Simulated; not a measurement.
## LuRh2Si2 (ThCr2Si2-type start) from one functional to the next

**Experimental background.**

From “Electronic Structure of LuRh2Si2: "Small" Fermi Surface Reference to YbRh2Si2”, 2013, arxiv:1305.4555, for a powder of LuRh2Si2 at 300 K: lattice constant a 4.006 ± 0.001 Å; lattice constant c 9.838 ± 0.003 Å.

How close the calculation comes is told at the end.

The compound was started in one structure type and brought to zero pressure at each level (plane-wave PAW code unnamed, Gaussian smearing of 0.05 eV, scalar-relativistic unless SOC, spin–orbit coupling, is named).

The cell at PBE (neighbours within 15 % of each site's shortest distance, so a longer bond may be listed from one end only): The structure is tetragonal, space group I4/mmm (No. 139). The conventional cell has a = 4.031 Å, b = 4.031 Å, c = 9.913 Å, α = 90.00°, β = 90.00°, γ = 90.00°. Lu (site symmetry 4/mmm) is surrounded by 8 Si at 3.09 Å and 8 Rh at 3.19 Å. Rh (site symmetry -4m2) is surrounded by 4 Si at 2.39 Å. Around Si (site symmetry 4mm) lie 1 Si at 2.38 Å and 4 Rh at 2.39 Å.

| level | cutoff (eV) | k-mesh | final group | a (Å) | c (Å) | V (Å³/atom) | gap (eV) | B0 (GPa) | E_f (eV/atom) |
| --- | --- | --- | --- | --- | --- | --- | --- | --- | --- |
| PBE | 420 | 10×10×10 | I4/mmm | 4.031 | 9.913 | 16.11 | metal | 158 | -1.07 |
| r²SCAN | 500 | 10×10×10 | I4/mmm | 4.007 | 9.851 | 15.82 | metal | 171 | -1.15 |

Volumes against PBE: r²SCAN −1.8 %. The formation energy spans 0.08 eV/atom over the functionals (r²SCAN lowest, PBE highest); the spread holds the functional's effect on the elements as well as on the compound.

Measured a = 4.006 Å (300 K; powder; quoted in “Electronic Structure of LuRh2Si2: "Small" Fermi Surface Reference to YbRh2Si2”, 2013, arxiv:1305.4555); the levels miss it by +0.6 % (PBE), 0.0 % (r²SCAN). r²SCAN comes closest. Measured c = 9.838 Å (300 K; powder; quoted in “Electronic Structure of LuRh2Si2: "Small" Fermi Surface Reference to YbRh2Si2”, 2013, arxiv:1305.4555); the levels miss it by +0.8 % (PBE), +0.1 % (r²SCAN). r²SCAN comes closest. The calculated cells are static, while the measured one holds zero-point and thermal expansion, usually some tenths of a per cent in a lattice constant.

The heavy elements are treated without spin–orbit coupling. The PAW datasets are PBE ones. E_f is the formation energy from the elements run alike, at 0 K, without zero-point energy; it is good to about 0.01 eV/atom as a calculation.

All runs used the PAW datasets of the set soft_2.

Wall times with 5 atoms in the input, where recorded: r2SCAN fixed-volume relaxation (5 runs), 13 to 17 s each; r2SCAN single point, 23 s; PBE fixed-volume relaxation (7 runs), 23 to 30 s each; PBE single point, 42 s. They ran on 4 threads of AMD EPYC 9R45 (Zen 5) or Arm Neoverse V2. Launch command: `dft run input.yaml --threads 4 --pin off --max-ram 7168MiB --backend cpu --events-out ev --progress --plain --runs-dir out`. This isn't a like-for-like benchmark. The hosts were shared, and the program was a development build.
